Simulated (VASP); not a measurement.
Here is a VASP 6.6.1 calculation.

Contents of POSCAR:

```
HCl
4.1827
   -0.508133263203      0.687159251201      0.519258851938
    0.508133263203      0.687159251201      0.519258851938
    0.000000000000      1.374318502403     -1.038517703875
H Cl
2 2
Direct
    0.3479503500      0.3055470600      0.6413801500
    0.8385736500      0.8809769400      0.1720958500
    0.4914412300      0.4898221600      0.5075816600
    0.9900347700      0.9916538400      0.0109423400
```

The input INCAR.step1:

```
SYSTEM = HCl
PREC = Accurate
ENCUT = 520
EDIFF = 1E-5
ISMEAR = -1
SIGMA = 0.2
LREAL = .False.
LASPH = .True.
NELM = 80
ALGO = Normal
ISIF = 2
LWAVE = .True.
LCHARG = .False.
AMIX = 0.8
GGA = PE
```

The input INCAR.step2:

```
SYSTEM = HCl
PREC = Accurate
ENCUT = 520
EDIFF = 1E-7
ISMEAR = -1
SIGMA = 0.2
LREAL = .False.
LASPH = .True.
NELM = 80
ALGO = Normal
ISIF = 2
LWAVE = .False.
LCHARG = .False.
GGA = PE
LHFCALC = .True.
AEXX = 0.25
PRECFOCK = Fast
HFRCUT = -1
IVDW = 1
AMIX = 0.8
ISTART = 1
```

The input KPOINTS:

```
regular mesh
0
Gamma
  5 5 3
  0 0 0
```

Potentials or basis: VASP PAW PBE potentials, release 64 (H, Cl).

Run with:

```console
$ cat potpaw_PBE.64/H/POTCAR potpaw_PBE.64/Cl/POTCAR > POTCAR
$ cp INCAR.step1 INCAR
$ mpirun -np 1 vasp_std > vasp.out
$ cp INCAR.step2 INCAR
$ mpirun -np 1 vasp_std > vasp.out
```

(1) What does it give for the dispersion energy per atom?

(2) Predict the band gap on the k mesh.

(3) Predict the largest force.

(4) Predict the pressure.

Answers

(1) -0.031 eV.

(2) 7.26 eV, direct.

(3) 0.921 eV/Å.

(4) -1.1 GPa.

Caveat: the PAW data sets were made with another functional, which shifts forces and pressure a little.

Cost: the PBE0+D2 single point behind this (4 atoms in its input) took 14 min of wall time on one MPI rank of Intel Xeon Platinum 8259CL (Skylake/Cascade Lake). The host was shared with other jobs.
